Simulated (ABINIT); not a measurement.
Here is an ABINIT 10.8.3 (patched build) calculation.

run.abi

```
pp_dirpath "./"
pseudos "Hf.GGA_PBE-JTH.xml, S.GGA_PBE-JTH.xml"

acell 3.63966418 3.63966418 6.05556247 Angstrom
rprim
     1.0000000000     0.0000000000     0.0000000000
    -0.5000000000     0.8660254038     0.0000000000
     0.0000000000     0.0000000000     1.0000000000
ntypat 2
znucl 72 16
natom 3
typat 1 2 2
xred
     0.0000000000     0.0000000000     0.0000000000
     0.3333333333     0.6666666667     0.2360479500
     0.6666666667     0.3333333333     0.7639520500

ecut 20.0
pawecutdg 40.0

kptopt 1
ngkpt 10 10 6
nshiftk 1
shiftk 0.0 0.0 0.0

ixc -116133

nband 16
occopt 3
tsmear 0.05 eV

nstep 100
tolvrs 1.0e-9

iomode 3
prtwf 0
prtden 0
prteig 0
prtebands 0
```

Potentials or basis: JTH PAW PBE v2.0.

Command:

```sh
$ abinit run.abi > log 2>&1
```

(1) What does it give for the largest force?

(2) Predict the band gap on the k mesh.

(3) What does it give for the pressure?

## Answers

(1) 0.045 eV/Å.

(2) 1.11 eV, indirect (least direct gap 1.89 eV).

(3) -1.7 GPa.

Caveat: the PAW data sets were made with another functional, which shifts forces and pressure a little; spin-orbit coupling is left out, which moves the levels of the heavy elements; this functional lacks dispersion, which binds the layers, so the pressure and a relaxed spacing across them are unreliable.

**What was measured.**

“Stress-Tuned Optical Transitions in Layered 1T-MX2 (M= Hf, Zr, Sn; X= S, Se) Crystals”, 2022, arxiv:2210.12074 quotes, for a bulk crystal of HfS2: band gap 1.96 eV (indirect).

Against the measured gap of HfS2, 1.96 eV (indirect; quoted in “Stress-Tuned Optical Transitions in Layered 1T-MX2 (M= Hf, Zr, Sn; X= S, Se) Crystals”, 2022, arxiv:2210.12074), the calculated 1.11 eV is off by -0.85 eV. Spin-orbit coupling on Hf is left out. The value is that of PBEsol on a finite k mesh, which can miss the band edges, without temperature or zero-point motion. Semilocal functionals fall short of measured gaps as a rule. The cell is a database's relaxed one, not the measured one, which moves gaps too.

The PBEsol single point behind this (3 atoms in its input) took 76 s on one thread of Arm Neoverse V2. The host was shared with other jobs.
